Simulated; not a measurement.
Starting structure of a cell relaxation (symmetry kept):

```xyz
10
Lattice="2.5758 1.4871 4.6230 -2.5758 1.4871 4.6230 0.0000 -2.9743 4.6230" Properties=species:S:1:pos:R:3 pbc="T T T"
Li    0.0000    0.0000    3.9041
Li    0.0000    0.0000   10.8386
Nb    0.0000    0.0000    0.0008
Nb    0.0000    0.0000    6.9353
O    -0.6338   -1.4403    5.5026
O     1.5642    0.1713    5.5026
O    -0.9305    1.2690    5.5026
O    -1.6453   -0.2181    7.8141
O     0.6338    1.5340    7.8141
O     1.0116   -1.3159    7.8141
```

These are results of an electronic-structure code, DFT PBE, scalar-relativistic, plane waves, PAW, not measurements.

Cutoff 420 eV; k points 6×6×6 on the computed 10-atom cell (Γ-centred); Gaussian smearing, width 0.02 eV; no spin polarisation.

Question: What does it relax to?

Answer: The volume rises by 0.27 Å³/atom to 10.90 Å³/atom, and the energy falls by 3.8 meV/atom. Final structure:
```cif
data_structure
_symmetry_space_group_name_H-M 'R3c:H'
_symmetry_Int_Tables_number 161
_cell_length_a 5.1895
_cell_length_b 5.1895
_cell_length_c 14.0145
_cell_angle_alpha 90.000
_cell_angle_beta 90.000
_cell_angle_gamma 120.000
_cell_volume 326.86
loop_
_atom_site_label
_atom_site_type_symbol
_atom_site_symmetry_multiplicity
_atom_site_Wyckoff_symbol
_atom_site_fract_x
_atom_site_fract_y
_atom_site_fract_z
_atom_site_occupancy
Li1 Li 6 a 0.66667 0.33333 0.05173 1
Nb1 Nb 6 a 0.66667 0.33333 0.33288 1
O1 O 18 b 0.00877 0.38052 0.27008 1
```

Cost: 1 run of about 1.1 core-minutes, on Intel Xeon 6975P-C (Granite Rapids) (shared hosts).